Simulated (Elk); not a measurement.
The system is KTaO3.

```
CELL_PARAMETERS angstrom
3.98830 0.00000 0.00000
0.00000 3.98830 0.00000
0.00000 0.00000 3.98830
ATOMIC_POSITIONS crystal
Ta 0.00000 0.00000 0.00000
K 0.50000 0.50000 0.50000
O 0.00000 0.00000 0.50000
O 0.00000 0.50000 0.00000
O 0.50000 0.00000 0.00000
```

Base run:

```yaml
Program: Elk 11.2.3 (patched build)
Functional: LDA
Potentials_or_basis: APW+lo
rgkmax: 8
k_mesh: 7 × 7 × 7
Occupations: fermi-dirac, width 0.05 eV
Spin: no spin polarisation
```

Its results: band gap on the k mesh 2.13 eV, indirect (least direct gap 2.69 eV).

Problem. The run is repeated on the same cell with these changes: functional from LDA to PBEsol. What comes out?

Solution. Band gap on the k mesh 2.19 eV, indirect (least direct gap 2.75 eV).

Caveats: spin-orbit coupling is left out, which moves the levels of the heavy elements.

A k mesh can miss the band edges.

Not every run made on this cell is shown here.

Wall-clock times with 5 atoms in the input: LDA band structure, 24 s; PBEsol band structure, 25 s. They ran on 8 threads of Intel Xeon 6975P-C (Granite Rapids). Launch command: `OMP_NUM_THREADS=8 elk`. This isn't a like-for-like benchmark. The hosts were shared, so the times are rough.
